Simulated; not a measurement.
## Is this Cr2C structure stable?

It was relaxed at this level from a Materials Project cell.

These are results of DFT PBE, scalar-relativistic, plane waves, PAW, not measurements. Cutoff 420 eV, Γ-centred 18×18×12 mesh (3-atom cell), Gaussian smearing of 0.10 eV, no spin polarisation.

```cif
data_structure
_symmetry_space_group_name_H-M 'P-3m1'
_symmetry_Int_Tables_number 164
_cell_length_a 2.8273
_cell_length_b 2.8273
_cell_length_c 4.2592
_cell_angle_alpha 90.000
_cell_angle_beta 90.000
_cell_angle_gamma 120.000
_cell_volume 29.48
loop_
_atom_site_label
_atom_site_type_symbol
_atom_site_symmetry_multiplicity
_atom_site_Wyckoff_symbol
_atom_site_fract_x
_atom_site_fract_y
_atom_site_fract_z
_atom_site_occupancy
Cr1 Cr 2 d 0.66667 0.33333 0.24817 1
C1 C 1 b 0.00000 0.00000 0.50000 1
```

The zero of energy is the elements' standard structures at the same level; no fitted shifts are applied.

Question: These tests were run: energy against the elements; phonons at Γ; elastic tensor. What do they show?

Answer:

```csv
test,result
energy against the elements,−0.05 eV/atom
phonons at Γ,lowest optical mode 250 cm⁻¹
elastic tensor,least eigenvalue 107 GPa
```

It fails none of these tests. Competing phases weren't compared here. Phonons away from Γ weren't computed.

The reference form of C is held partly by dispersion forces, which this level lacks. Trial moments died out on the coarse mesh, so the last step has no spin; another magnetic start might hold. The run for the phonons used an 18×18×12 k mesh and Fermi–Dirac smearing of 0.15 eV. The run for the elastic tensor used an 18×18×12 k mesh and Fermi–Dirac smearing of 0.15 eV.

Wall-clock times, where recorded: PBE single point (3 atoms), 7 s; PBE cell relaxation (3 atoms), 2.6 min; PBE phonon run, 13 min; PBE elastic-constant run (3 atoms), 20 min. They ran on one thread of AMD EPYC (Zen 3). Launch command: `dft run input.yaml --threads 1 --pin off --max-ram 2560MiB --backend cpu --events-out ev --progress --plain --runs-dir out`. The times give a sense of scale, and aren't a controlled comparison. The hosts were shared with other jobs. The program was a development build.
